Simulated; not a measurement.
## Ag (Fm-3m): from strained cells to moduli

```yaml
crystal:
  lattice:
    - [0.00000, 2.05230, 2.05230]
    - [2.05230, 0.00000, 2.05230]
    - [2.05230, 2.05230, 0.00000]
  atoms:
    - { symbol: Ag, position: [0.00000, 0.00000, 0.00000] }
```

The conventional cell has a = 4.105 Å, b = 4.105 Å, c = 4.105 Å, α = 90.00°, β = 90.00°, γ = 90.00°. Around Ag (atom 1) lie 12 Ag at 2.90 Å.

Computed, not measured; unless marked otherwise by r²SCAN, all-electron LAPW, scalar-relativistic. k mesh 22×22×22, strains of ±0.005, Fermi-Dirac smearing of 0.100 eV, basis error target 0.5 meV/atom. The cell was relaxed by PAW under this functional.

The cell is cubic and carries a residual pressure of 0.01 GPa at this level. Each strain component that symmetry leaves independent is applied at ±0.005, the ions relax wherever a strain frees them, and the stress (tension positive, GPa) is read. Shears are engineering strains, γ = 2ε.

```csv
strain,size,σxx,σyy,σzz,σyz,σxz,σxy
xx,-0.005,-0.6625,-0.4762,-0.4762,0.0000,0.0000,0.0000
xx,+0.005,0.6196,0.4356,0.4356,0.0000,0.0000,0.0000
yz,-0.005,-0.0111,-0.0160,-0.0160,-0.2624,0.0000,0.0000
yz,+0.005,-0.0111,-0.0160,-0.0160,0.2624,0.0000,0.0000
```

A central difference gives one constant, for example C11 ≈ (0.6196 − (-0.6625))/(0.01) = 128.2 GPa; the program then imposes the crystal's symmetry on the whole matrix.

Question: What are the independent elastic constants?

Answer: C11 = 128.2, C12 = 91.2, C44 = 52.5 GPa.

Question: Do they meet the Born conditions?

Answer: C11 − C12 = 37.0, C11 + 2C12 = 310.6 and C44 = 52.5 GPa must all be positive, so the crystal is elastically stable; that says nothing yet of its phonons.

Question: What moduli does a random aggregate of grains have?

Answer: B = (C11 + 2C12)/3 = 103.5 GPa. G_V = (C11 − C12 + 3C44)/5 = 38.9 and G_R = 5(C11 − C12)C44/(4C44 + 3(C11 − C12)) = 30.3, so G_H = 34.6 GPa. Then E = 9BG/(3B + G) = 93.4 GPa, ν = (3B − 2G)/(6B + 2G) = 0.350 and B/G = 2.99, on the ductile side of Pugh's 1.75 (a rule of thumb).

Question: With the density of 10.361 g/cm³, how fast does sound travel, and what Debye temperature follows?

Answer: 

| direction | slow (m/s) | middle (m/s) | fast (m/s) |
| --- | --- | --- | --- |
| [100] | 2251 | 2251 | 3518 |
| [110] | 1337 | 2251 | 3956 |
| [111] | 1697 | 1697 | 4092 |

The mean of v⁻³ over directions and branches gives v_m = 2022 m/s and θ_D = (ħ/k_B) v_m (6π²n)^(1/3) = 233 K, n being atoms per volume. Young's modulus spans 52 to 135 GPa over directions, and the universal anisotropy index is 1.42.

Question: How far do the constants move if PAW replaces LAPW in the same cell?

Answer: 

```csv
constant,LAPW (GPa),PAW (GPa),difference
C11,128.2,127.8,-0.4
C12,91.2,91.0,-0.2
C44,52.5,52.2,-0.3
```

Caveats: responses of metals move with mesh and smearing; the frozen-core PAW files of the compared runs were fitted under PBE, their cores solved anew for this functional.

Cost: of two timed runs behind this (r2SCAN elastic-constant), the shorter needed 2.4 min of wall time and the longer 7.4 min, on one thread of Arm Neoverse V2. Launch command: `dft run input.yaml --threads 1 --pin off --max-ram 2560MiB --backend cpu --events-out ev --progress --plain --runs-dir out`. The hosts were shared, so the times are rough. The program was a development build.
